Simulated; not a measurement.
# SbPd (P6_3/mmc): equation of state

How stiff is SbPd in PBEsol, and what volume does it want? The cell is scaled to several volumes.

Everything below comes from runs of the program. Logs are shortened: lines on timing, memory, paths and dates and some standing lists are left out, and cuts for length are marked.

**1. Starting point**

It takes space group P6_3/mmc (No. 194, hexagonal). Conventional cell: a = 4.075 Å, b = 4.075 Å, c = 5.591 Å, α = 90.00°, β = 90.00°, γ = 120.00°. Sb (site symmetry -6m2) has 6 Pd at 2.74 Å as nearest neighbours. Pd (site symmetry -3m) has 6 Sb at 2.74 Å and 2 Pd at 2.80 Å as nearest neighbours.

**2. Single point, PBEsol, 18.90 Å³/atom (volume scaled by 0.94)**

File input.yaml:

```yaml
crystal:
  lattice:
    - [3.9921072688, 0.0, 0.0]
    - [-1.9960536344, 3.4572663094, 0.0]
    - [0.0, 0.0, 5.4768659338]
  atoms:
    - { symbol: Sb, position: [0.6666666667, 0.3333333333, 0.75] }
    - { symbol: Sb, position: [0.3333333333, 0.6666666667, 0.25] }
    - { symbol: Pd, position: [0.0, 0.0, 0.5] }
    - { symbol: Pd, position: [0.0, 0.0, 0.0] }
hamiltonian:
  xc: pbesol
  pseudopotentials: { kind: paw }
kpoints:
  mp_grid: { grid: [8, 8, 5] }
scf:
  occupations: { method: fermi_dirac, width: 0.05 }
output:
  forces: true
  stress: true
  eigenvalues: true
```

Potentials or basis: built-in PAW.

Started as:

```bash
$ dft run input.yaml --threads 2 --pin off --max-ram 5632MiB --backend cpu --events-out ev --progress --plain --runs-dir out
```

Log:

```text
Warning: RAYON_NUM_THREADS=2 ignored (pool sized by the plan → 2); use --threads N
Engine: dft, x86_64-unknown-linux-gnu
Pseudopotentials: kind: paw
Pseudopotential: Sb, paw, valence charge 15, recommended cutoff 420 eV (normal), Sb.paw
Pseudopotential: Pd, paw, valence charge 18, recommended cutoff 420 eV (normal), Pd.paw
Functional definition: PBEsol
  exchange = pbesol_x
  correlation = pbesol_c
Crystal: 4 atoms, lattice volume = 75.590 Å³
Basis set: ecut = 420 eV, 1519 PW (Γ), exchange–correlation on 54×54×80 points (8 copies of the dense FFT grid, shifted against one another)
Bands: 40, of which v1, the nominal top of the filled ones, is band 33 counted from 1 (32 counted from 0)
Symmetry: 24 space group operations
Space group: P63/mmc (ITA 194), of the structure as read, at distance tolerance 4.2e-5 Å
k-points: 30 of 320
Non-local potential: Sb, projectors of the file, l = 0: 2, l = 1: 2, l = 2: 2, l = 3: 2
Non-local potential: Pd, projectors of the file, l = 0: 2, l = 1: 2, l = 2: 2, l = 3: 1
PAW form: soft (Blöchl's): semilocal exchange-correlation on the pseudo side does not see the compensation charge
PAW frozen core: Sb, regenerated for the run's functional, and the local potential with it (the file was generated under x = pbe(κ = 0.804, μ = 0.2195149727645171), c = pbe(β = 0.06672455060314922))
PAW frozen core: Pd, regenerated for the run's functional, and the local potential with it (the file was generated under x = pbe(κ = 0.804, μ = 0.2195149727645171), c = pbe(β = 0.06672455060314922))
PAW one-centre angular grid: Sb, 590 points (default); XC on 64 Gauss nodes
PAW one-centre angular grid: Pd, 590 points (default); XC on 64 Gauss nodes
Initial density: superposition of atomic densities (neutral atoms: chi_scale 0, normalization atom), corrected by the library's trained network
Initial wavefunctions: pseudopotential atomic-orbital guess
Functional: x = pbesol(κ = 0.804, μ = 0.12345679012345678), c = pbesol(β = 0.046)
SCF iter   1: F=—  HF=-26631.152981 eV  |F-HF|=—  |Δ(HF+E_count)|=         —  Δρ=6.53e-3  dr2=3.18e-2  ethr=1.77e-3  ⟨swp⟩=7.2  Hψ=5012  notcnv=0
preconditioner: auto → Kerker (q_TF=auto, 2.667 Å⁻¹)  [metal: Δε(μ)=0.042 eV  Ē_g=18.870 eV  σ=0.050 eV  W_gap=0.20  n_scr=22 (ndim 8)  ℏωp=30.2 eV  f_vac=0.008  D(μ)=2.72/eV (n_scr^D=22)]
SCF iter   2: F=—  HF=-26631.146844 eV  |F-HF|=—  |Δ(HF+E_count)|=   6.14e-3  Δρ=2.53e-3  dr2=4.80e-3  ethr=4.81e-5  ⟨swp⟩=2.7  Hψ=2206  notcnv=0  defer=24
SCF iter   3: F=—  HF=-26631.145877 eV  |F-HF|=—  |Δ(HF+E_count)|=   9.67e-4  Δρ=5.69e-4  dr2=2.49e-4  ethr=7.28e-6  ⟨swp⟩=2.8  Hψ=1966  notcnv=0  defer=24
SCF iter   4: F=—  HF=-26631.145839 eV  |F-HF|=—  |Δ(HF+E_count)|=   3.81e-5  Δρ=1.21e-4  dr2=1.78e-5  ethr=3.77e-7  ⟨swp⟩=2.2  Hψ=1546  notcnv=0  defer=24
SCF iter   5: F=—  HF=-26631.145850 eV  |F-HF|=—  |Δ(HF+E_count)|=   1.07e-5  Δρ=5.15e-5  dr2=2.60e-6  ethr=2.69e-8  ⟨swp⟩=2.5  Hψ=1766  notcnv=0  defer=24
SCF iter   6: F=—  HF=-26631.145850 eV  |F-HF|=—  |Δ(HF+E_count)|=   1.24e-7  Δρ=1.46e-5  dr2=1.77e-7  ethr=3.95e-9  ⟨swp⟩=2.0  Hψ=1743  notcnv=0  defer=24
SCF iter   7: F=-26631.145850 eV  HF=-26631.145850 eV  |F-HF|=8.69e-10  |Δ(HF+E_count)|=   2.41e-8  Δρ=2.96e-6  dr2=6.94e-9  ethr=1.52e-10  ⟨swp⟩=7.9  Hψ=4590  notcnv=0
SCF 1 converged in 7 iterations: F = -26631.145850 eV  dr2 = 6.94e-9
SCF converged after 7 iterations
Free energy (F): -26631.145850 eV
Harris-Foulkes:  -26631.145850 eV  (|F-HF|=8.69e-10)
Internal energy: -26631.125114 eV  (E = F + TS)
E sigma→0 (E₀):  -26631.135482 eV
Entropy (-TS):   -0.020736 eV (-5.184 meV/atom)
Fermi energy:    16.648654 eV
--- Per-component energies (eV) ---
  E_band       = -579.588062
  E_kinetic    = 1453.649298
  E_local      = -7036.980483  (includes V_loc(G=0)·N_el)
  E_nonlocal   = 1170.051239
  E_hartree    = 3056.111823
  E_xc         = -615.404654
  E_vxc        = -622.506667  (∫ρ·V_xc dr)
  E_paw        = -16374.137054  (= ΣΔE_a)
  E_vpaw       = -1656.027986  (= ΣTr[D̂ρ^β])
  E_aug_tail   = 0.000390  (compensation charges beyond the density's cutoff)
  E_ewald      = -8285.684436
  E_core_change = 1.268762  (= ΣΔE_core)
  E_smearing   = -0.020736  (= −TS)
  E_closure    = -0.000000  (closes the sum)
  Σ components = -26631.145850   (vs F -26631.145850, Δ=0.00e0)
--- Forces (eV/Å), atoms counted from 1 ---
  atom   1  Sb     0.00000000     0.00000000     0.00000000
  atom   2  Sb    -0.00000000     0.00000000     0.00000000
  atom   3  Pd     0.00000000     0.00000000     0.00000000
  atom   4  Pd     0.00000000    -0.00000000    -0.00000000
  max |Σ_I F_I| component: 9.25e-18 eV/Å
--- Stress (GPa, compression-positive) ---
        9.580883      -0.000000       0.000000
       -0.000000       9.580883       0.000000
        0.000000       0.000000       8.619406
  P = ⅓ Tr σ = 9.2604 GPa (92.604 kbar)
--- Band table (eV; the first three rows and the last of 30) ---
  k-point 0: bands = ["-68.4923", "-68.4721", "-34.3729", "-34.2870", "-34.2870", "-34.2631", "-34.2631", "-34.1338", "-12.7148", "-12.7148", "-12.6869", "-12.6830", "-12.6816", "-12.6816", "-12.6741", "-12.6741", "-12.6704", "-12.6704", "3.9002", "7.6399", "9.9313", "10.8856", "10.8856", "11.3393", "12.3132", "12.3132", "12.8956", "12.8956", "14.0267", "14.0267", "16.5178", "17.1994", "17.1994", "19.4182", "19.6626", "20.0314", "20.0314", "22.6268", "22.6268", "22.8169"]
  k-point 1: bands = ["-68.4904", "-68.4740", "-34.3503", "-34.2847", "-34.2847", "-34.2654", "-34.2654", "-34.1568", "-12.7113", "-12.7113", "-12.6864", "-12.6838", "-12.6838", "-12.6833", "-12.6740", "-12.6740", "-12.6716", "-12.6716", "4.1017", "6.8215", "10.8541", "11.0367", "11.0367", "11.5408", "12.4260", "12.4260", "12.6584", "12.6584", "13.7275", "13.7275", "16.1175", "17.6841", "17.6841", "18.4624", "19.9049", "19.9049", "20.1410", "22.6914", "22.6914", "23.3322"]
  k-point 2: bands = ["-68.4854", "-68.4791", "-34.2910", "-34.2787", "-34.2787", "-34.2714", "-34.2714", "-34.2171", "-12.7023", "-12.7023", "-12.6915", "-12.6915", "-12.6853", "-12.6841", "-12.6739", "-12.6739", "-12.6733", "-12.6733", "4.6940", "5.6375", "11.4652", "11.4652", "11.9794", "11.9917", "12.0787", "12.0787", "12.7428", "12.7428", "13.2056", "13.2056", "15.8043", "16.8090", "18.6380", "18.6380", "19.4595", "19.4595", "21.2710", "22.8483", "22.9703", "22.9703"]
  k-point 29: bands = ["-68.4852", "-68.4790", "-34.2904", "-34.2817", "-34.2807", "-34.2741", "-34.2733", "-34.2168", "-12.7046", "-12.7023", "-12.7020", "-12.6865", "-12.6767", "-12.6731", "-12.6700", "-12.6691", "-12.6665", "-12.6654", "6.5284", "6.5599", "10.5037", "10.6698", "11.3318", "11.7990", "12.0596", "12.4929", "12.8853", "13.1041", "13.1832", "13.4716", "13.9753", "14.2042", "14.7161", "15.2904", "19.8046", "20.3923", "22.7916", "23.5021", "23.7860", "24.3521"]
```

Wall time 1.8 s (2 threads of AMD EPYC 7R13 (Zen 3), shared host); peak memory 0.45 GiB.

What came out:

| Quantity | Value |
| --- | --- |
| Free energy | -26631.1459 eV |
| Pressure | 9.3 GPa |
| Band gap on the k mesh | none (metal or under the smearing width) |

Caveat: the PAW data sets come from PBE, with cores solved anew for the run's functional, which leaves a small shift of forces and pressure.

**3. Single point, PBEsol, 19.30 Å³/atom (volume scaled by 0.96)**

Changes to input.yaml since step 2:

```diff
@@ -2,5 +2,5 @@
   lattice:
-    - [3.9921072688, 0.0, 0.0]
-    - [-1.9960536344, 3.4572663094, 0.0]
-    - [0.0, 0.0, 5.4768659338]
+    - [4.0202216266, 0.0, 0.0]
+    - [-2.0101108133, 3.4816140574, 0.0]
+    - [0.0, 0.0, 5.515436683]
   atoms:
```

Potentials or basis: built-in PAW.

Started as:

```bash
$ dft run input.yaml --threads 2 --pin off --max-ram 5632MiB --backend cpu --events-out ev --progress --plain --runs-dir out
```

It took 2 s on 2 threads of AMD EPYC 7R13 (Zen 3), shared host; peak memory 0.42 GiB.

The run converged. Its results:

```
Free energy            : -26631.2221 eV
Pressure               : 6.0 GPa
Band gap on the k mesh : none (metal or under the smearing width)
```

Caveat: the PAW data sets come from PBE, with cores solved anew for the run's functional, which leaves a small shift of forces and pressure.

**4. Single point, PBEsol, 19.70 Å³/atom (volume scaled by 0.98)**

Changes to input.yaml since step 3:

```diff
@@ -2,5 +2,5 @@
   lattice:
-    - [4.0202216266, 0.0, 0.0]
-    - [-2.0101108133, 3.4816140574, 0.0]
-    - [0.0, 0.0, 5.515436683]
+    - [4.0479481692, 0.0, 0.0]
+    - [-2.0239740846, 3.5056259477, 0.0]
+    - [0.0, 0.0, 5.5534753794]
   atoms:
@@ -21 +21,5 @@
   eigenvalues: true
+  write_density: true
+  write_potential: true
+  elf: true
+  volumetric_format: npy
```

Potentials or basis: built-in PAW.

Started as:

```bash
$ dft run input.yaml --threads 2 --pin off --max-ram 5632MiB --backend cpu --events-out ev --progress --plain --runs-dir out
```

Log:

```text
Warning: RAYON_NUM_THREADS=2 ignored (pool sized by the plan → 2); use --threads N
[... 3 set-up lines as earlier in the session ...]
[... 66 lines left out ...]
  k-point 0: bands = ["-69.2325", "-69.2158", "-35.0892", "-35.0209", "-35.0209", "-35.0008", "-35.0008", "-34.8841", "-13.5597", "-13.5597", "-13.5369", "-13.5337", "-13.5295", "-13.5295", "-13.5238", "-13.5238", "-13.5226", "-13.5226", "3.3403", "6.8362", "9.3348", "10.2741", "10.2741", "10.7385", "11.6597", "11.6597", "12.1911", "12.1911", "13.2582", "13.2582", "15.5940", "16.2704", "16.2704", "18.3872", "18.7665", "18.9569", "18.9569", "21.4330", "21.6810", "21.6810"]
  k-point 1: bands = ["-69.2309", "-69.2174", "-35.0698", "-35.0190", "-35.0190", "-35.0027", "-35.0027", "-34.9039", "-13.5568", "-13.5568", "-13.5366", "-13.5339", "-13.5323", "-13.5323", "-13.5237", "-13.5237", "-13.5228", "-13.5228", "3.5324", "6.1036", "10.1804", "10.4177", "10.4177", "10.9284", "11.7656", "11.7656", "11.9639", "11.9639", "12.9794", "12.9794", "15.2080", "16.7296", "16.7296", "17.4240", "18.8358", "18.8358", "19.2376", "21.7307", "21.7307", "21.9964"]
  k-point 2: bands = ["-69.2267", "-69.2215", "-35.0188", "-35.0139", "-35.0139", "-35.0077", "-35.0077", "-34.9555", "-13.5492", "-13.5492", "-13.5399", "-13.5399", "-13.5357", "-13.5347", "-13.5234", "-13.5234", "-13.5231", "-13.5231", "4.0972", "4.9937", "10.8251", "10.8251", "11.2879", "11.3465", "11.4097", "11.4097", "12.0625", "12.0625", "12.4943", "12.4943", "14.8741", "15.8103", "17.6333", "17.6333", "18.4119", "18.4119", "20.3521", "21.8347", "21.9792", "21.9792"]
  k-point 29: bands = ["-69.2266", "-69.2215", "-35.0184", "-35.0163", "-35.0156", "-35.0099", "-35.0093", "-34.9553", "-13.5515", "-13.5496", "-13.5493", "-13.5360", "-13.5264", "-13.5236", "-13.5213", "-13.5198", "-13.5187", "-13.5169", "5.8197", "5.8546", "9.8987", "10.0713", "10.6781", "11.1359", "11.3919", "11.7814", "12.1866", "12.4012", "12.4727", "12.7367", "13.1927", "13.3949", "13.9022", "14.4378", "18.7425", "19.3258", "21.6746", "22.4055", "22.6850", "23.2716"]
```

rho_z.tsv:

```text
# z_ang	rho[e/angstrom^3]
# format = dft-planar-average/11
# lattice	4.047948169	0.000000000	0.000000000
# lattice	-2.023974085	3.505625948	0.000000000
# lattice	0.000000000	0.000000000	5.553475379
# sites	4
# site	51	2.023974085	1.168541983	4.165106535
# site	51	-0.000000000	2.337083965	1.388368845
# site	46	0.000000000	0.000000000	2.776737690
# site	46	0.000000000	0.000000000	0.000000000
0.000000	1.277775e0
0.138837	1.222326e0
0.277674	1.066717e0
0.416511	8.473188e-1
0.555348	6.306414e-1
0.694184	4.942758e-1
[... 32 lines left out ...]
5.275802	1.066717e0
5.414638	1.222326e0
```

v_z.tsv:

```text
# z_ang	v_es[eV]	v_tot[eV]
# format = dft-planar-average/11
# xc	pbesol
# density_cutoff_ev	1680
# datasets	Sb=:simpson_from_first_knot:soft:shift=-1269804	Pd=:simpson_from_first_knot:soft:shift=-946360
# lattice	4.047948169	0.000000000	0.000000000
# lattice	-2.023974085	3.505625948	0.000000000
# lattice	0.000000000	0.000000000	5.553475379
# sites	4
# site	51	2.023974085	1.168541983	4.165106535
# site	51	-0.000000000	2.337083965	1.388368845
# site	46	0.000000000	0.000000000	2.776737690
# site	46	0.000000000	0.000000000	0.000000000
0.000000	7.072613e0	-5.049103e0
0.138837	7.315045e0	-4.762551e0
0.277674	7.881579e0	-4.073592e0
0.416511	8.438700e0	-3.339913e0
0.555348	8.858287e0	-2.718578e0
0.694184	9.246748e0	-2.149119e0
[... 32 lines left out ...]
5.275802	7.881579e0	-4.073592e0
5.414638	7.315045e0	-4.762551e0
```

Run time: 2.9 s. Hardware: 2 threads of AMD EPYC 7R13 (Zen 3), shared host; peak memory 0.45 GiB.

Results:

```
Free energy            : -26631.2674 eV
Pressure               : 3.1 GPa
Band gap on the k mesh : none (metal or under the smearing width)
```

Caveat: the PAW data sets come from PBE, with cores solved anew for the run's functional, which leaves a small shift of forces and pressure.

**5. Single point, PBEsol, 20.10 Å³/atom**

Changes to input.yaml since step 4:

```diff
@@ -2,5 +2,5 @@
   lattice:
-    - [4.0479481692, 0.0, 0.0]
-    - [-2.0239740846, 3.5056259477, 0.0]
-    - [0.0, 0.0, 5.5534753794]
+    - [4.0753, 0.0, 0.0]
+    - [-2.03765, 3.529313328, 0.0]
+    - [0.0, 0.0, 5.591]
   atoms:
@@ -21,5 +21 @@
   eigenvalues: true
-  write_density: true
-  write_potential: true
-  elf: true
-  volumetric_format: npy
```

Started as:

```bash
$ dft run input.yaml --threads 2 --pin off --max-ram 5632MiB --backend cpu --events-out ev --progress --plain --runs-dir out
```

Wall time 2.2 s (2 threads of AMD EPYC 7R13 (Zen 3), shared host); peak memory 0.45 GiB.

The run converged. Its results:

```yaml
Free_energy: -26631.2851 eV
Pressure: 0.5 GPa
Band_gap_on_the_k_mesh: none (metal or under the smearing width)
```

Caveat: the PAW data sets come from PBE, with cores solved anew for the run's functional, which leaves a small shift of forces and pressure.

**6. Single point, PBEsol, 20.51 Å³/atom (volume scaled by 1.02)**

Changes to input.yaml since step 5:

```diff
@@ -2,5 +2,5 @@
   lattice:
-    - [4.0753, 0.0, 0.0]
-    - [-2.03765, 3.529313328, 0.0]
-    - [0.0, 0.0, 5.591]
+    - [4.1022895283, 0.0, 0.0]
+    - [-2.0511447641, 3.5526869451, 0.0]
+    - [0.0, 0.0, 5.6280275692]
   atoms:
```

Potentials or basis: built-in PAW.

Started as:

```bash
$ dft run input.yaml --threads 2 --pin off --max-ram 5632MiB --backend cpu --events-out ev --progress --plain --runs-dir out
```

Wall time 2.2 s (2 threads of AMD EPYC 7R13 (Zen 3), shared host); peak memory 0.45 GiB.

Results (log left out):

```yaml
Free_energy: -26631.2781 eV
Pressure: -1.8 GPa
Band_gap_on_the_k_mesh: none (metal or under the smearing width)
```

Caveat: the PAW data sets come from PBE, with cores solved anew for the run's functional, which leaves a small shift of forces and pressure.

**7. Single point, PBEsol, 20.91 Å³/atom (volume scaled by 1.04)**

Changes to input.yaml since step 6:

```diff
@@ -2,5 +2,5 @@
   lattice:
-    - [4.1022895283, 0.0, 0.0]
-    - [-2.0511447641, 3.5526869451, 0.0]
-    - [0.0, 0.0, 5.6280275692]
+    - [4.1289285184, 0.0, 0.0]
+    - [-2.0644642592, 3.5757569873, 0.0]
+    - [0.0, 0.0, 5.6645742268]
   atoms:
```

Started as:

```bash
$ dft run input.yaml --threads 2 --pin off --max-ram 5632MiB --backend cpu --events-out ev --progress --plain --runs-dir out
```

It took 2.6 s on 2 threads of AMD EPYC 7R13 (Zen 3), shared host; peak memory 0.43 GiB.

It converged, with:

```
Free energy            : -26631.2491 eV
Pressure               : -3.9 GPa
Band gap on the k mesh : none (metal or under the smearing width)
```

Caveat: the PAW data sets come from PBE, with cores solved anew for the run's functional, which leaves a small shift of forces and pressure.

**8. Single point, PBEsol, 21.31 Å³/atom (volume scaled by 1.06)**

Changes to input.yaml since step 7:

```diff
@@ -2,5 +2,5 @@
   lattice:
-    - [4.1289285184, 0.0, 0.0]
-    - [-2.0644642592, 3.5757569873, 0.0]
-    - [0.0, 0.0, 5.6645742268]
+    - [4.1552281352, 0.0, 0.0]
+    - [-2.0776140676, 3.5985331236, 0.0]
+    - [0.0, 0.0, 5.7006552902]
   atoms:
```

Started as:

```bash
$ dft run input.yaml --threads 2 --pin off --max-ram 5632MiB --backend cpu --events-out ev --progress --plain --runs-dir out
```

Wall time 2.4 s (2 threads of AMD EPYC 7R13 (Zen 3), shared host); peak memory 0.46 GiB.

The run converged. Its results:

```yaml
Free_energy: -26631.2006 eV
Pressure: -5.7 GPa
Band_gap_on_the_k_mesh: none (metal or under the smearing width)
```

Caveat: the PAW data sets come from PBE, with cores solved anew for the run's functional, which leaves a small shift of forces and pressure.

**9. Equation of state, PBEsol**

Potentials or basis: built-in PAW.

This step only gathers the single runs of the series.

What came out:

```yaml
Equilibrium_volume: 20.18 Å³/atom
Bulk_modulus_at_fixed_shape_and_positions: 120 GPa
Pressure_derivative_of_the_bulk_modulus: 4.7
```

Energy against volume, from the lowest point:
```
volume (Å³/atom)  energy (meV/atom)
          18.898              34.80
          19.300              15.74
          19.702               4.42
          20.104               0.00
          20.506               1.75
          20.908               8.99
          21.310              21.12
```

Caveat: the cell was scaled at fixed shape and fractional positions, which overstates the stiffness of a crystal with free parameters, most of all of layers and chains.
